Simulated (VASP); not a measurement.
Crystal: HfTe2.

```
Hf Te
1.0
     3.99240    0.00000    0.00000
    -1.99620    3.45752    0.00000
     0.00000    0.00000    7.03236
Hf Te
1 2
Cartesian
  0.0000 0.0000 0.0000
  0.0000 2.3050 1.7391
  1.9962 1.1525 5.2933
```

The cell is a database's computed one.

* Program: VASP 6.6.1
* Task: relaxation of cell and atoms
* Functional: PBE
* Dispersion: D3(BJ)
* Potentials or basis: VASP PAW PBE potentials, release 64 (Hf_pv, Te)
* Cutoff: 600 eV
* k mesh: 12 × 12 × 5
* Occupations: methfessel-paxton, width 0.1 eV
* Spin: no spin polarisation

At the start: pressure -1.5 GPa; volume 32.36 Å³/atom.

Question: Where does the relaxation end?

Answer: Over 17 steps the energy falls by 33.2 meV/atom and the volume is 28.53 Å³/atom (-11.8 %); space group P-3m1 (No. 164, to 0.05 Å).

The path:
```csv
step,energy change (eV),largest force (eV/Å),pressure (GPa),volume (Å³)
1,0.0000,0.1907,-1.47,97.07
2,-0.0191,0.5552,0.79,92.96
3,-0.0196,0.5019,0.46,93.52
4,-0.0412,0.3516,0.20,92.24
5,-0.0538,0.0479,-0.22,89.99
6,-0.0544,0.1142,-0.15,90.44
7,-0.0661,0.1179,-0.08,89.49
8,-0.0918,0.1188,0.28,86.65
9,-0.0410,0.0604,2.24,80.88
10,-0.0951,0.1777,0.75,85.58
11,-0.0959,0.1552,0.99,84.53
12,-0.0969,0.1116,-0.22,85.07
13,-0.0985,0.0043,0.31,84.83
14,-0.0992,0.0069,0.16,85.14
15,-0.0995,0.0230,-0.03,85.57
16,-0.0995,0.0235,-0.04,85.58
17,-0.0995,0.0067,0.03,85.60
```

Final structure:
```
Hf Te
1.0
     3.88329    0.00000    0.00000
    -1.94165    3.36303    0.00000
     0.00000    0.00000    6.55491
Hf Te
1 2
Direct
  0.00000 0.00000 0.00000
  0.33333 0.66667 0.27336
  0.66667 0.33333 0.72664
```

Timing: the PBE+D3(BJ) cell relaxation behind this (3 atoms in its input) took 6.8 min of wall time on 4 MPI ranks of AMD EPYC 7R13 (Zen 3). Command: `mpirun -np 4 vasp_std > vasp.out`. The host was shared, so the time is rough.
